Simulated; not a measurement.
LuSb:

```
CELL_PARAMETERS angstrom
0.00000 3.03933 3.03933
3.03933 0.00000 3.03933
3.03933 3.03933 0.00000
ATOMIC_POSITIONS crystal
Lu 0.00000 0.00000 0.00000
Sb 0.50000 0.50000 0.50000
```

The cell is a database's computed one.

| Property | Result |
| --- | --- |
| Program | unnamed code |
| Task | relaxation of cell and atoms |
| Functional | PBEsol |
| Dispersion | D4 |
| Potentials or basis | built-in PAW |
| Cutoff | 420 eV (not typed: the program's choice for these potentials) |
| k mesh | 8 × 8 × 8 |
| Occupations | fermi-dirac, width 0.05 eV |
| Spin | no spin polarisation |

At the start: volume 28.08 Å³/atom.

Where does the relaxation end?

It ends after 5 steps and the volume is 26.48 Å³/atom (-5.7 %); space group Fm-3m (No. 225, to 0.05 Å).

Step by step:
```tsv
step	energy change (eV)	largest force (eV/Å)	volume (Å³)
1	0.0000	0.0000	56.15
2	-0.0144	0.0000	50.56
3	-0.0389	0.0000	53.15
4	-0.0391	0.0000	52.97
5	-0.0383	0.0000	52.97
```

Final structure:
```yaml
crystal:
  lattice:
    - [0.00000, 2.98078, 2.98078]
    - [2.98078, 0.00000, 2.98078]
    - [2.98078, 2.98078, 0.00000]
  atoms:
    - { symbol: Lu, position: [0.00000, 0.00000, 0.00000] }
    - { symbol: Sb, position: [0.50000, 0.50000, 0.50000] }
```

Caveat: the plane-wave basis is chosen anew once the cell has moved, so the energies of steps on either side of that aren't comparable; pairwise dispersion overbinds metals, which lowers pressure and volume; the PAW data sets come from PBE, with cores solved anew for the run's functional, which leaves a small shift of forces and pressure.

The PBEsol+D4 cell relaxation behind this (2 atoms in its input) took 6.8 s of wall time on 2 threads of AMD EPYC 7R43 (Zen 3), with a peak memory of 0.44 GiB. Launch command: `dft run input.yaml --threads 2 --pin off --max-ram 5632MiB --backend cpu --events-out ev --progress --plain --runs-dir out`. The host was shared, so the time is rough. The program was a development build.
